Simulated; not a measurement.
**Straining SrC₂**

All numbers below come from DFT PBEsol, scalar-relativistic, plane waves, PAW. Settings: 420 eV cutoff, 8×8×4 k-mesh, Gaussian smearing of 0.02 eV, no spin polarisation.

Reference structure (relaxed):

```
Sr C
1.0
     4.05003    0.00000    0.00000
     0.00000    4.05003    0.00000
     0.00000    0.00000    6.74428
Sr C
2 4
Direct
  0.00000 0.00000 0.00000
  0.50000 0.50000 0.50000
  0.00000 0.00000 0.40658
  0.50000 0.50000 0.09342
  0.50000 0.50000 0.90658
  0.00000 0.00000 0.59342
```

Deformation: uniaxial strain along a, with the lengths of b and c and the atoms relaxed and the angles held, all within the symmetry that the strain leaves. Energies are extrapolated to zero smearing. Gaps are Kohn–Sham gaps over the whole zone.

| strain (%) | ΔE (meV/atom) | a (Å) | b (Å) | c (Å) | gap (eV) |
| --- | --- | --- | --- | --- | --- |
| -6.0 | 17.1 | 3.807 | 4.146 | 6.757 | 1.28 |
| -4.0 | 7.4 | 3.888 | 4.111 | 6.755 | 1.32 |
| -2.0 | 1.8 | 3.969 | 4.079 | 6.751 | 1.37 |
| +0.0 | 0.0 | 4.050 | 4.050 | 6.744 | 1.42 |
| +2.0 | 1.7 | 4.131 | 4.023 | 6.736 | 1.47 |
| +4.0 | 6.8 | 4.212 | 3.999 | 6.728 | 1.52 |
| +6.0 | 14.9 | 4.293 | 3.977 | 6.717 | 1.57 |

(1) What stiffness (1/V) d²E/dε² at zero strain does a cubic fit over all points give?

(2) How does the free axis b answer a small strain?

(3) How fast does the gap move with strain on either side?

## Answers

(1) A cubic fit gives (1/V) d²E/dε² = 77 GPa at zero strain (Young's modulus along this axis, angles held).

(2) Between the innermost points its strain is -0.35 times the applied one.

(3) 25 meV per percent on the compressed side and 25 meV per percent on the stretched side.

Time and hardware: 14 of the runs behind this (inputs of 6 atoms) took 2.8 to 37 s of wall time each (median 13 s), on one thread of AMD EPYC 9R45 (Zen 5). Among them: PBEsol single point, 2.8 s; PBEsol cell relaxation (6 runs), 26 to 37 s each. Launch command: `dft run input.yaml --threads 1 --pin off --max-ram 2560MiB --backend cpu --events-out ev --progress --plain --runs-dir out`. The times give a sense of scale, and aren't a controlled comparison. The hosts were shared, and the program was a development build.
